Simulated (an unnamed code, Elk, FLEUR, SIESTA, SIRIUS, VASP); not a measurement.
**One calculation of NaF, 6 ways**

```
Na F
1.0
     0.00000    2.32000    2.32000
     2.32000    0.00000    2.32000
     2.32000    2.32000    0.00000
Na F
1 1
Direct
  0.00000 0.00000 0.00000
  0.50000 0.50000 0.50000
```

Alike in all runs: task equation of state; functional PBEsol; k mesh 10 × 10 × 10; occupations fermi-dirac, width 0.05 eV; no spin polarisation; no spin-orbit coupling.

```tsv
program and potentials	plane-wave cutoff (eV)	notes	equilibrium volume (Å³/atom)	bulk modulus (GPa)
SIRIUS, PseudoDojo 0.4.1 PBEsol standard (scalar relativistic)	1202	-	12.39	48.5
FLEUR, all-electron, FLAPW	-	-	12.40	48.5
unnamed code, all-electron LAPW, scalar-relativistic	-	-	12.40	48.5
Elk, all-electron APW+lo, large basis	-	-	12.41	48.5
VASP, PBE PAW files F, Na_pv, 520 eV	520	potentials made for PBE	12.46	48.5
SIESTA, files PseudoDojo sr-pbesol-0.4.1-standard, DZP (energy shift 0.003 Ry; two zetas on semicore shells)	-	atomic basis	12.30	51.4
```

The equilibrium volume spans 12.30 (SIESTA, files PseudoDojo sr-pbesol-0.4.1-standard, DZP (energy shift 0.003 Ry; two zetas on semicore shells)) to 12.46 Å³/atom (VASP, PBE PAW files F, Na_pv, 520 eV), with all-electron results at 12.40 to 12.41. The bulk modulus spans 48.5 (unnamed code, all-electron LAPW, scalar-relativistic) to 51.4 GPa (SIESTA, files PseudoDojo sr-pbesol-0.4.1-standard, DZP (energy shift 0.003 Ry; two zetas on semicore shells)), with all-electron results at 48.5. Rows in atomic bases carry the error of their basis and grid, which can be large.

The functional is the same throughout but for its coding, so the spread measures potentials, basis and numerics; runs on potential files found faulty are left out.

Wall times with 2 atoms in the input: PBEsol equation of state in the unnamed code, 38 s on one thread. The hosts were shared with other jobs. The unnamed code was a development build.
